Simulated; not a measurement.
EuMg₂Bi₂

Computed with an electronic-structure code (plane waves, PAW, 500 eV cutoff): r²SCAN, scalar-relativistic, collinear spin, Γ-centred 8×8×4 mesh, 0.05 eV Gaussian smearing; PAW files: the program's generated set soft_2.

```xyz
5
Lattice="4.7972 0.0000 0.0000 -2.3986 4.1545 0.0000 0.0000 0.0000 7.8608" Properties=species:S:1:pos:R:3 pbc="T T T"
Eu    0.0000    0.0000    0.0000
Mg    2.3986    1.3848    4.9331
Mg    0.0000    2.7697    2.9277
Bi    2.3986    1.3848    1.9617
Bi    0.0000    2.7697    5.8991
```

The chain of runs began from a measured cell (COD), expanded in volume.

Magnetic state: ferromagnetic, site spin moments Eu 6.95 μB.

The run above is the reference. The same cell was run again with other input settings; several of them aren't fit for production, so the rows show the settings' effect and aren't properties of the material.

| keys changed | outcome | ΔE (meV/atom) | P (GPa) | gap on the mesh (eV) | cell moment (μB) | largest force component (eV/Å) | SCF iterations | rough core-seconds | new warnings |
| --- | --- | --- | --- | --- | --- | --- | --- | --- | --- |
| none (reference) | converged | 0.0 | 0.0 | 0.16 | 7.00 | 0.000 | – | – | – |
| scf.n_extra_bands: 1; scf.occupations.width: 0.05 → null; scf.occupations.method: "gaussian" → "tetrahedron" | refused | – | – | – | – | – | 0 | 0.28 | – |
| basis.ecutwfc: 500 → "400 eV" | converged | 4.2 | 0.0 | 0.15 | 7.00 | 0.001 | 20 | 90 | cutoff below recommended |
| hamiltonian.xc: "r2scan" → "lda" | converged | – | -2.4 | metal | 6.99 | 0.147 | 13 | 40 | – |
| basis.ecutwfc: 500 → "500 eV" | converged | 0.0 | 0.0 | 0.16 | 7.00 | 0.000 | 20 | 110 | – |
| scf.occupations.width: 0.05 → null; scf.occupations.method: "gaussian" → "tetrahedron_uncorrected" | converged | 0.0 | 0.0 | 0.16 | 7.00 | 0.000 | 17 | 80 | band table not solved further |

These changes also left energy (to 0.1 meV/atom), pressure, gap, moment and forces as in the reference: scf.occupations.width: 0.05 → null; scf.occupations.method: "gaussian" → "tetrahedron".

ΔE is the energy with the smearing extrapolated to zero. It is left out where the change alters the Hamiltonian or the spin treatment. The varied runs start from atomic densities (corrected by the program's trained start where that serves), with the default search for lower states unless a row changes it, while the reference went on from a saved state, so a magnet may end in another state whatever the setting.

- Message for «scf.n_extra_bands: 1; scf.occupations.width: 0.05 → null; scf.occupations.method: "gaussian" → "tetrahedron"»: inconsistent input (scf.n_extra_bands): n_bands = 35 cannot host the net starting moment |Σ_I m_I| = 7.0000 μB: with N_el = 67 the majority spin channel must hold (N_el + |M|)/2 = 37.0000 electrons at no more than one per band — at least 37 bands (35 bands cap the reachable moment at 2·n_bands − N_el = 3.0000 μB); …

Task: What happens with these changes: basis.ecutwfc: 500 → "14.7 Ry"; scf.eigensolver.kind: "davidson"?

Result: outcome converged, ΔE (meV/atom) 6852.0, P (GPa) 2.9, gap on the mesh (eV) 0.49, cell moment (μB) 7.00, largest force component (eV/Å) 0.150, SCF iterations 19, rough core-seconds 30, new warnings cutoff below recommended.

1 further run (cut off, refused for memory, with changed atoms or starts, or in doubt) is left out.

Of the reference: Semilocal functionals without a U place occupied f levels too high and empty ones too low, so gaps that touch them come out too small. For elements this heavy, spin–orbit coupling would shift levels and gaps; it isn't included here. The run wasn't fully tested for a lower electronic state. Site moments are of spin, integrated over atomic spheres. Spin–orbit coupling shifts the heavy anion's p levels by more than this gap and may close it. Only parallel moments were tried, so the real magnetic order may be another.

Hardware for the timed runs behind this: 4 threads of Arm Neoverse V2. The machines were shared, and the program was a development build.
